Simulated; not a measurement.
## Ti2AlC: opening a crack plane

Ti2AlC, P6_3/mmc, a = 3.055 Å, c = 13.718 Å. The structure is a Materials Project entry; whether it is the stable form wasn't checked. The program: r2SCAN, PAW, 500 eV, Γ-centred 14×14×3 mesh on 8 atoms, Gaussian smearing 0.15 eV; no spin polarisation. One cut on (001) per cell of 8 atoms is opened rigidly by x, between planes of Ti and Al that stand 2.28 Å apart; y is the energy per area (8.081 Å², 1 eV/Å² = 16.02 J/m²).

```
x (Å) y (J/m²)
 0.00     0.000
 0.25     0.232
 0.50     0.760
 0.75         ?
 1.00     2.067
 1.50     3.192
 2.00     3.883
 3.00     4.219
 4.50     4.303
 6.00     4.317
```

Q: Fit the universal binding curve y = W[1 − (1 + x/l) e^(−x/l)] to the other rows, give the peak stress, and predict the missing value.

A: Least squares gives W = 4.38 J/m² and l = 0.600 Å. The stress dy/dx peaks at x = l with W/(e l) = 26.9 GPa, for rigid faces. At x = 0.75: x/l = 1.250, y = 1.556 J/m². The run gave 1.408 J/m², so the fit is 0.148 J/m² too high, within twice the rms miss on the fitted rows (0.098 J/m²).

Cost: 12 runs of about 11 core-minutes in all, on Intel Xeon Platinum 8259CL (Skylake/Cascade Lake) (shared hosts).

Separating the Ti and Al planes costs 4.317 J/m² at the widest opening, and most of that is spent within the first 2.00 Å. Such a short range is expected where cohesion comes from overlap of Ti d with Al s and p states: the overlap decays roughly exponentially, and metallic screening suppresses long-range electrostatic attraction between the faces.

The misfit to the universal curve is systematic rather than scattered. The fit lies too high up to 1.00 Å, too low from 1.50 to 3.00 Å, and too high again beyond, so the computed curve starts softer and then saturates more abruptly. Its steepest rise between neighbouring rows falls between 0.75 and 1.00 Å, beyond the fitted l of 0.600 Å. The height of the stress peak is therefore better supported than its position, and the fit exaggerates the initial stiffness.

Easy cleavage beside the Al layer is well known for this family and is usually ascribed to Ti–Al bonds being weaker than Ti–C bonds, but without a cut through the carbide slab these energies don't test that preference.
